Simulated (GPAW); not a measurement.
SnS2 (Berndtite-2T) in GPAW: the effect of functional

The system is SnS2 (Berndtite-2T).

```
Sn S
1.0
     3.63900    0.00000    0.00000
    -1.81950    3.15147    0.00000
     0.00000    0.00000    5.86800
Sn S
1 2
Direct
  0.00000 0.00000 0.00000
  0.66667 0.33333 0.75000
  0.33333 0.66667 0.25000
```

Alike in all runs:

```yaml
Program: GPAW 26.7.0
Task: dielectric tensor
Cutoff: 400 eV
Basis: pw
k_mesh: 7 × 7 × 4
Occupations: fermi-dirac, width 0.001 eV
Spin: no spin polarisation
```

| functional | potentials or basis | dielectric constant (mean) |
| --- | --- | --- |
| LDA | the program's PAW data sets (release 1.2.1) made for this functional | 7.82 |
| AM05 | PAW data sets generated in the run's folder for this functional | ? |
| PBEsol | PAW data sets generated in the run's folder for this functional | 7.49 |
| PBE | GPAW PAW data sets (gpaw-data 1.2.1) | 7.14 |
| RPBE | the program's PAW data sets (release 1.2.1) made for this functional | 6.84 |
| GLLB-SC | the program's PAW data sets (release 1.2.1) made for this functional | 6.23 |

**Question.** What does the run with functional AM05 give?

**Answer.** Dielectric constant 7.31 mean.

Caveats: the long-wavelength limit can be off by a per cent or two; a model potential gives levels but no total energy (some runs); response on these states lacks terms of the Hamiltonian (some runs).

Run times: 6 timed runs behind this (inputs of 3 atoms) took 4 to 4.6 min of wall time each (median 4.5 min), on one thread of AMD EPYC 7B13 (Zen 3). The hosts were shared, so the times are rough.
